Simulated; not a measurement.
# A point defect in Te$_{2}$Mo

All numbers below come from an electronic-structure code, DFT PBE+D3(BJ), scalar-relativistic, plane waves, PAW. Settings: 420 eV cutoff, 3×3×2 k-mesh, shifted by half a step, Gaussian smearing of 0.01 eV, collinear spin.

Host crystal, relaxed:

```yaml
crystal:
  lattice:
    - [3.49697, 0.00000, 0.00000]
    - [-1.74849, 3.02847, 0.00000]
    - [0.00000, 0.00000, 13.70217]
  atoms:
    - { symbol: Te, position: [0.33333, 0.66667, 0.11737] }
    - { symbol: Te, position: [0.66667, 0.33333, 0.61742] }
    - { symbol: Te, position: [0.66667, 0.33333, 0.88263] }
    - { symbol: Te, position: [0.33333, 0.66667, 0.38258] }
    - { symbol: Mo, position: [0.33333, 0.66667, 0.75002] }
    - { symbol: Mo, position: [0.66667, 0.33333, 0.24998] }
```

Supercell of 24 atoms, rows in host cell vectors: 2 2 0; 0 -2 0; 0 0 -1. Atoms relax at the host's cell from a start displaced at random by 0.05 Å near the defect, so other minima may exist. The cell is small, so energies carry finite-size errors of tenths of an eV. The host's Kohn–Sham gap is 0.60 eV. Atoms are taken from and returned to the elements' standard states. Charged cells are corrected for image charges with the computed static dielectric tensor (mean 19.4) and aligned with the host's potential at far atoms (alignment terms reach 0.11 eV; the program doubts the alignment in some charges, where it is up to 0.06 eV). No band-filling term is added, and the Fermi level counts from the host's valence band top.

Spin-orbit coupling is left out, which matters for the bands and energies of heavy elements. Starting moments were lost in some runs.

The defect is a foreign atom on a Mo site at (0.333, 0.667, 0.750) of the host cell.

| charge | E_f at the valence band top (eV) | over the neutral state (eV) | moment (μB) | largest move (Å) | atoms near the site |
| --- | --- | --- | --- | --- | --- |
| +1 | 0.85 | -0.53 | 0.00 | 0.03 | 6 Te at 2.70 Å |
| 0 | 1.38 | 0.00 | 0.10 | 0.20 | 2 Te at 2.68 Å, 4 Te at 2.73 Å, 2 Mo at 3.20 Å |
| -1 | 1.98 | 0.60 | 0.22 | 0.29 | 2 Te at 2.67 Å, 2 Te at 2.74 Å, 2 Te at 2.75 Å, 1 Mo at 3.02 Å, 1 Mo at 3.03 Å |

Among the charges computed the stable one is +1 at the valence band top, changing to 0 at 0.53 eV. In charge -1 the extra carrier would gain by moving to a band edge of the host, so it isn't bound in the gap. In charge 0, -1 the cell has partly filled bands: a level of the defect may be part filled, the carrier may sit in the host's bands, or levels may cross between the k points, so transitions that involve it are doubtful. Fractional moments come from partly filled bands of the small cell.

Question: Which element is it? Judge by the nearest distance in charge 0 and covalent radii.
A. Nb
B. Be
C. Hf
D. H
E. Re

Answer: E. The nearest neighbour is Te at 2.68 Å, and the summed covalent radii with Te are 2.34 Å for Be, 1.69 Å for H, 3.13 Å for Hf, 3.02 Å for Nb, 2.89 Å for Re, so Re fits best. Bonds can miss such sums by a tenth of an ångström or more.

Wall times with 24 atoms in the input, where recorded: PBE+D3(BJ) single point, 3.8 s; PBE+D3(BJ) relaxation (3 runs), 4 to 16 min each. They ran on 4 threads of Intel Xeon 6975P-C (Granite Rapids). Launch command: `dft run input.yaml --threads 4 --pin off --max-ram 10240MiB --backend cpu --events-out ev --progress --plain --runs-dir out`. The times give a sense of scale, and aren't a controlled comparison. The machines were shared, and the program was a development build.
